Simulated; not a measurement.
# Random displacements in InGa₃N₄

Method: DFT r2SCAN, scalar-relativistic, plane waves, PAW. Settings: plane waves to 500 eV, k-mesh 12×12×4 (Γ-centred), Gaussian smearing 0.05 eV. No spin polarisation. Energies are free energies at this smearing, counted from the undisturbed cell; pressure is positive in compression.

The undisturbed cell (as given, not relaxed at this level, and it needn't be the usual structure):

```xyz
8
Lattice="3.3056 0.0000 0.0000 -1.6528 2.8627 0.0000 0.0000 0.0000 10.8252" Properties=species:S:1:pos:R:3 pbc="T T T"
In    3.3056    0.0000   10.8093
Ga    1.6528    0.9542    2.8090
Ga    1.6528    0.9542    7.9891
Ga    3.3056    0.0000    5.3934
N     1.6528    0.9542    0.8656
N     1.6528    0.9542    6.0184
N     3.3056    0.0000    3.4255
N     3.3056    0.0000    8.6079
```

The atoms are displaced (Å, in the unstrained cell):

```tsv
atom	ux	uy	uz
In1	0.126	0.133	0.186
Ga2	-0.016	-0.094	-0.100
Ga3	0.026	-0.119	-0.118
Ga4	0.100	-0.131	0.035
N5	-0.090	-0.102	0.182
N6	-0.138	0.255	-0.196
N7	0.010	0.280	-0.072
N8	-0.019	-0.221	0.083
```

The cell is not strained.

Task: What are the energy change, the stress and the forces?

Result: ΔE = 570.4 meV/atom; stress (xx, yy, zz, yz, xz, xy; compression positive) (8.33, 13.69, 9.53, 0.66, 5.51, 9.12) GPa; gap on the mesh 0.03 eV.
| atom | Fx (eV/Å) | Fy | Fz |
| --- | --- | --- | --- |
| In1 | -5.25 | -3.21 | -3.52 |
| Ga2 | 0.92 | 1.45 | 6.95 |
| Ga3 | -0.28 | -0.10 | 1.50 |
| Ga4 | 0.87 | 10.28 | -5.28 |
| N5 | 5.01 | 3.01 | -5.44 |
| N6 | -0.82 | -10.44 | 4.83 |
| N7 | -0.65 | -2.04 | 1.93 |
| N8 | 0.21 | 1.05 | -0.97 |

Cost: 1 run of about 9.3 core-minutes, on Intel Xeon Processor @ 2.50GHz (Skylake/Cascade Lake) (shared hosts).